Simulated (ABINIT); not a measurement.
# Sn2Pt (Fm-3m) in ABINIT: convergence with smearing width

Aim: find how far smearing width must go before the results for Sn2Pt settle, at PBEsol. This setting moves, with any that are tied to it; all else stays.

All numbers are computed with ABINIT 10.8.3 (patched build); they aren't measurements. Logs are shortened: lines on timing, memory, paths and dates and some standing lists are left out, and cuts for length are marked. The log counts tension as positive stress, the text compression.

## (1) Starting point

Symmetry: Fm-3m, No. 225, cubic system. Conventional cell: a = 6.425 Å, b = 6.425 Å, c = 6.425 Å, α = 90.00°, β = 90.00°, γ = 90.00°. Pt (site symmetry m-3m) has 8 Sn at 2.78 Å as nearest neighbours. Sn (site symmetry -43m) is surrounded by 4 Pt at 2.78 Å.

## (2) With smearing width 0.272 eV

File run.abi:

```
# Pseudopotentials
pp_dirpath "./"
pseudos "Pt.GGA_PBE-JTH.xml, Sn.GGA_PBE-JTH_sp.xml"

# Structure
acell 4.5431610691 4.5431610691 4.5431610691 Angstrom
rprim
     0.0000000000     0.7071067812     0.7071067812
     0.7071067812     0.0000000000     0.7071067812
     0.7071067812     0.7071067812     0.0000000000
ntypat 2
znucl 78 50
natom 3
typat 1 2 2
xred
     0.0000000000     0.0000000000     0.0000000000
     0.7500000000     0.7500000000     0.7500000000
     0.2500000000     0.2500000000     0.2500000000

# Plane-wave basis
ecut 598.650497 eV
pawecutdg 44.0
pawxcdev 0

# k points
kptopt 1
ngkpt 7 7 7
nshiftk 1
shiftk 0.0 0.0 0.0

# Exchange and correlation
ixc -116133

# Bands and occupations
nband 13
occopt 7
tsmear 0.272 eV

# SCF cycle
nstep 100
tolvrs 1.0e-9

# Output
iomode 3
prtwf 0
prtden 0
prteig 0
prtebands 0
```

Potentials or basis: JTH PAW PBE v2.0 sp.

Run with:

```console
abinit run.abi > log 2>&1
```

run.abo:

```text
.Version 10.8.3 of ABINIT
 Symmetries : space group Fm -3 m (#225); Bravais cF (face-center cubic)
================================================================================
 Values of the parameters that define the memory need of the present run
     intxc =       0    ionmov =       0      iscf =      17    lmnmax =      18
     lnmax =       6     mgfft =      40  mpssoang =       3    mqgrid =    3001
     natom =       3  nloc_mem =       2    nspden =       1   nspinor =       1
    nsppol =       1      nsym =      48    n1xccc =       1    ntypat =       2
    occopt =       7   xclevel =       2
       mpw =        2218          nfft =       64000          nkpt =          20
 PAW method is used; the additional fine FFT grid is defined by:
   mgfftf=        54    nfftf =    157464
================================================================================
================================================================================

--------------------------------------------------------------------------------
------------- Echo of variables that govern the present computation ------------
--------------------------------------------------------------------------------
 -outvars: echo values of preprocessed input variables --------
            acell      8.5853301665E+00  8.5853301665E+00  8.5853301665E+00 Bohr
              amu      1.95080000E+02  1.18710000E+02
             ecut      2.20000000E+01 Hartree
              ixc     -116133
         kptrlatt        7    0    0      0    7    0      0    0    7
          kptrlen      6.00973112E+01
            natom           3
            nband          13
            ngfft          40      40      40
          ngfftdg          54      54      54
             nkpt          20
            nstep         100
             nsym          48
           ntypat           2
           occopt           7
        pawecutdg      4.40000000E+01 Hartree
         pawxcdev           0
           prtden           0
        prtebands           0
           prteig           0
            prtwf           0
            rprim      0.0000000000E+00  7.0710678120E-01  7.0710678120E-01
                       7.0710678120E-01  0.0000000000E+00  7.0710678120E-01
                       7.0710678120E-01  7.0710678120E-01  0.0000000000E+00
          spgroup         225
           tolvrs      1.00000000E-09
           tsmear      9.99581563E-03 Hartree
            typat      1  2  2
           useylm           1
           xangst      0.0000000000E+00  0.0000000000E+00  0.0000000000E+00
                       4.8187500001E+00  4.8187500001E+00  4.8187500001E+00
                       1.6062500000E+00  1.6062500000E+00  1.6062500000E+00
            xcart      0.0000000000E+00  0.0000000000E+00  0.0000000000E+00
                       9.1061177693E+00  9.1061177693E+00  9.1061177693E+00
                       3.0353725898E+00  3.0353725898E+00  3.0353725898E+00
             xred      0.0000000000E+00  0.0000000000E+00  0.0000000000E+00
                       7.5000000000E-01  7.5000000000E-01  7.5000000000E-01
                       2.5000000000E-01  2.5000000000E-01  2.5000000000E-01
            znucl       78.00000   50.00000

================================================================================
[... 145 lines left out ...]
    3      1.60625000002223     1.60625000002223     1.60625000002223

 cartesian forces (hartree/bohr) at end:
    1      0.00000000000000     0.00000000000000    -0.00000000000000
    2     -0.00000000000000     0.00000000000000     0.00000000000000
    3      0.00000000000000    -0.00000000000000    -0.00000000000000
 frms,max,avg= 2.4809232E-30 4.3892418E-30   0.000E+00  0.000E+00  0.000E+00 h/b

 cartesian forces (eV/Angstrom) at end:
    1      0.00000000000000     0.00000000000000    -0.00000000000000
    2     -0.00000000000000     0.00000000000000     0.00000000000000
    3      0.00000000000000    -0.00000000000000    -0.00000000000000
 frms,max,avg= 1.2757420E-28 2.2570389E-28   0.000E+00  0.000E+00  0.000E+00 e/A
 length scales=  8.585330166485  8.585330166485  8.585330166485 bohr
              =  4.543161069100  4.543161069100  4.543161069100 angstroms
 Fermi (or HOMO) energy (hartree) =   0.16054   Average Vxc (hartree)=  -0.39483
 Eigenvalues (hartree) for nkpt=  20  k points:
 kpt#   1, nband= 13, wtk=  0.00292, kpt=  0.0000  0.0000  0.0000 (reduced coord)
  -0.27745   -0.03745   -0.03745   -0.03745    0.02421    0.02421    0.05313    0.24839
   0.24839    0.24839    0.26048    0.26048    0.26048
      occupation numbers for kpt#   1
   2.00000    2.00000    2.00000    2.00000    2.00000    2.00000    2.00000    0.00000
   0.00000    0.00000    0.00000    0.00000    0.00000
 prteigrs : prtvol=0 or 1, do not print more k-points.

--- !EnergyTerms
iteration_state     : {dtset: 1, }
comment             : Components of total free energy in Hartree
kinetic             :  1.00351018765351E+01
hartree             :  7.19879703538024E+00
xc                  : -1.14170790401434E+01
Ewald energy        : -3.16428617317606E+01
psp_core            :  3.53882679833891E+00
local_psp           : -2.12535053468067E+01
PAW spherical_terms :  9.19277235689550E+00
internal            : -3.43479480515609E+01
'-kT*entropy'       : -1.62184859147230E-03
total_energy        : -3.43495699001524E+01
total_energy_eV     : -9.34699413936369E+02
...

--- !EnergyTermsDC
iteration_state     : {dtset: 1, }
comment             : '"Double-counting" decomposition of free energy'
band_energy         : -2.67235623521917E-01
Ewald energy        : -3.16428617317606E+01
psp_core            :  3.53882679833891E+00
xc_dc               : -1.14190907924943E+01
PAW spherical_terms :  5.44239961240916E+00
internal            : -3.43479617370287E+01
'-kT*entropy'       : -1.62184859147230E-03
total_energy_dc     : -3.43495835856202E+01
total_energy_dc_eV  : -9.34699786336919E+02
...

--- !EnergyTermsWithPAWCore
iteration_state     : {dtset: 1, }
comment             : 'Components of total free energy, including PAW core contributions'
Total energy        : -3.07579614477787E+04
Total energy DC     : -3.07579614614641E+04
Total energy (eV)   : -8.36966769094498E+05
Total energy DC (eV): -8.36966769466898E+05
...

 Cartesian components of stress tensor (hartree/bohr^3)
  sigma(1 1)= -7.36152292E-05  sigma(3 2)=  0.00000000E+00
  sigma(2 2)= -7.36152292E-05  sigma(3 1)=  0.00000000E+00
  sigma(3 3)= -7.36152292E-05  sigma(2 1)=  0.00000000E+00

-Cartesian components of stress tensor (GPa)         [Pressure=  2.1658E+00 GPa]
- sigma(1 1)= -2.16583482E+00  sigma(3 2)=  0.00000000E+00
- sigma(2 2)= -2.16583482E+00  sigma(3 1)=  0.00000000E+00
- sigma(3 3)= -2.16583482E+00  sigma(2 1)=  0.00000000E+00

== END DATASET(S) ==============================================================
================================================================================

 -outvars: echo values of variables after computation  --------
            acell      8.5853301665E+00  8.5853301665E+00  8.5853301665E+00 Bohr
           etotal     -3.4349583586E+01
            fcart      4.6202545011E-31  9.2405090023E-31 -1.3860763503E-30
                      -4.3892417761E-30  2.3101272506E-31  3.4651908759E-30
                       3.9272163260E-30 -1.1550636253E-30 -2.0791145255E-30
            rprim      0.0000000000E+00  7.0710678120E-01  7.0710678120E-01
                       7.0710678120E-01  0.0000000000E+00  7.0710678120E-01
                       7.0710678120E-01  7.0710678120E-01  0.0000000000E+00
           strten     -7.3615229224E-05 -7.3615229224E-05 -7.3615229224E-05
                       0.0000000000E+00  0.0000000000E+00  0.0000000000E+00
           xangst      0.0000000000E+00  0.0000000000E+00  0.0000000000E+00
                       4.8187500001E+00  4.8187500001E+00  4.8187500001E+00
                       1.6062500000E+00  1.6062500000E+00  1.6062500000E+00
             xred      0.0000000000E+00  0.0000000000E+00  0.0000000000E+00
                       7.5000000000E-01  7.5000000000E-01  7.5000000000E-01
                       2.5000000000E-01  2.5000000000E-01  2.5000000000E-01
 Calculation completed.
```

It took 39 s on 1 thread of Arm Neoverse V2, shared host; peak memory 0.17 GiB.

What came out:

- Free energy: -934.6998 eV
- Pressure: 2.2 GPa
- Band gap on the k mesh: none (metal or under the smearing width)
- Valence electrons inside the program's atomic spheres: Pt 8.69; Sn 2.55

## (3) With smearing width 0.2 eV

Changes to run.abi since step 2:

```diff
@@ -36,3 +36,3 @@
 occopt 7
-tsmear 0.272 eV
+tsmear 0.2 eV
```

Potentials or basis: JTH PAW PBE v2.0 sp.

Run with:

```console
abinit run.abi > log 2>&1
```

It took 36 s on 1 thread of Arm Neoverse V2, shared host; peak memory 0.17 GiB.

Results (log left out):

```
Free energy                                           : -934.6898 eV
Pressure                                              : 2.2 GPa
Band gap on the k mesh                                : none (metal or under the smearing width)
Valence electrons inside the program's atomic spheres : Pt 8.69; Sn 2.55
```

## (4) With smearing width 0.136 eV

Changes to run.abi since step 3:

```diff
@@ -36,3 +36,3 @@
 occopt 7
-tsmear 0.2 eV
+tsmear 0.136 eV
```

Run with:

```console
abinit run.abi > log 2>&1
```

It took 36 s on 1 thread of Arm Neoverse V2, shared host; peak memory 0.17 GiB.

Results (log left out):

```
Free energy                                           : -934.6838 eV
Pressure                                              : 2.2 GPa
Band gap on the k mesh                                : none (metal or under the smearing width)
Valence electrons inside the program's atomic spheres : Pt 8.69; Sn 2.55
```

## (5) With smearing width 0.1 eV

Changes to run.abi since step 4:

```diff
@@ -36,3 +36,3 @@
 occopt 7
-tsmear 0.136 eV
+tsmear 0.1 eV
```

Run with:

```console
abinit run.abi > log 2>&1
```

Run time: 36 s. Hardware: 1 thread of Arm Neoverse V2, shared host; peak memory 0.17 GiB.

Results (log left out):

```
Free energy                                           : -934.6815 eV
Pressure                                              : 2.2 GPa
Band gap on the k mesh                                : none (metal or under the smearing width)
Valence electrons inside the program's atomic spheres : Pt 8.69; Sn 2.55
```

## (6) With smearing width 0.05 eV

Changes to run.abi since step 5:

```diff
@@ -36,3 +36,3 @@
 occopt 7
-tsmear 0.1 eV
+tsmear 0.05 eV
```

Potentials or basis: JTH PAW PBE v2.0 sp.

Run with:

```console
abinit run.abi > log 2>&1
```

Run time: 40 s. Hardware: 1 thread of Arm Neoverse V2, shared host; peak memory 0.17 GiB.

Results (log left out):

```
Free energy                                           : -934.6799 eV
Pressure                                              : 2.1 GPa
Band gap on the k mesh                                : none (metal or under the smearing width)
Valence electrons inside the program's atomic spheres : Pt 8.69; Sn 2.55
```

## (7) With smearing width 0.025 eV

Changes to run.abi since step 6:

```diff
@@ -36,3 +36,3 @@
 occopt 7
-tsmear 0.05 eV
+tsmear 0.025 eV
```

Run with:

```console
abinit run.abi > log 2>&1
```

Wall time 41 s (1 thread of Arm Neoverse V2, shared host); peak memory 0.17 GiB.

Results (log left out):

```yaml
Free_energy: -934.6796 eV
Pressure: 2.1 GPa
Band_gap_on_the_k_mesh: none (metal or under the smearing width)
Valence_electrons_inside_the_program's_atomic_spheres: Pt 8.69; Sn 2.55
```

## (8) With smearing width 0.01 eV

Changes to run.abi since step 7:

```diff
@@ -36,3 +36,3 @@
 occopt 7
-tsmear 0.025 eV
+tsmear 0.01 eV
```

Run with:

```console
abinit run.abi > log 2>&1
```

It took 40 s on 1 thread of Arm Neoverse V2, shared host; peak memory 0.17 GiB.

Results (log left out):

```
Free energy                                           : -934.6794 eV
Pressure                                              : 2.1 GPa
Band gap on the k mesh                                : none (metal or under the smearing width)
Valence electrons inside the program's atomic spheres : Pt 8.69; Sn 2.55
```

## (9) The series at a glance

```csv
smearing width,"energy less the tightest run, at zero smearing (meV/atom)",pressure (GPa),SCF cycles,CPU time (s),peak memory (GiB)
0.272 eV,0.55,2.17,17,39,0.17
0.2 eV,0.31,2.19,16,36,0.17
0.136 eV,0.21,2.20,16,36,0.17
0.1 eV,0.15,2.19,16,36,0.17
0.05 eV,-0.04,2.14,18,40,0.17
0.025 eV,-0.03,2.14,18,40,0.17
0.01 eV,0.00,2.14,18,40,0.17
```

Against the tightest run, the energy stays within 1 meV/atom from 0.272 eV on; the pressure stays within 0.1 GPa from 0.272 eV on. Narrower smearing needs a denser k mesh, so at a fixed mesh the narrowest width isn't the most accurate. The tightest run that finished is the yardstick and may itself not be fully converged.

Caveats: the PAW data sets were made with another functional, which shifts forces and pressure a little; this set keeps more shells in the core, which shifts pressures and gaps.
